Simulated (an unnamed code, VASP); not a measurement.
## AlP: VASP beside the unnamed code

```
CELL_PARAMETERS angstrom
3.84762 0.00000 0.00000
-1.92381 3.33214 0.00000
0.00000 0.00000 6.32060
ATOMIC_POSITIONS crystal
Al 0.33333 0.66667 0.00019
Al 0.66667 0.33333 0.50019
P 0.33333 0.66667 0.37481
P 0.66667 0.33333 0.87481
```

Alike in both runs: functional PBE; dispersion D3(BJ); k mesh 9 × 9 × 4; occupations gaussian, width 0.02 eV; no spin polarisation.

The unnamed code relaxed the structure, and its values are those at the end. VASP's run is a single point on that final structure, the one shown.

```csv
,VASP,unnamed code
version,VASP 6.6.1,unnamed code
potentials or method,"VASP PAW PBE potentials, release 64 (Al, P)","scalar-relativistic, plane waves, PAW"
plane-wave cutoff (eV),520,420
valence electrons in the cell,16,16
```

VASP gave:

```
gap on the k mesh at the Fermi level (eV) : 1.97
least direct gap on the mesh (eV)         : 2.45
pressure (GPa)                            : -0.1
```

Question: What did the unnamed code give for the same quantities?

Answer: gap on the k mesh at the Fermi level (eV): 1.98; least direct gap on the mesh (eV): 2.46; pressure (GPa): 0.0.

The functional is the same, so the differences come from potentials, cutoffs and numerics.

Caveats: an odd mesh through Γ misses points on the zone boundary, where band edges often lie.

Run times:

|  | VASP | unnamed code |
| --- | --- | --- |
| wall time | not given | 16 s |
| run on | 1 core | 1 thread |
| processor | Intel Xeon Platinum 8488C (Sapphire Rapids) | Intel Xeon Platinum 8488C (Sapphire Rapids) |
| launch command | `mpirun -np 1 vasp_std > vasp.out` | `dft run input.yaml --threads 1 --pin off --max-ram 2560MiB --backend cpu --events-out ev --progress --plain --runs-dir out` |

Each time is that of a single run on a shared host, so it is rough. The unnamed code's time covers its whole relaxation, of 4 steps. The unnamed code was a development build.
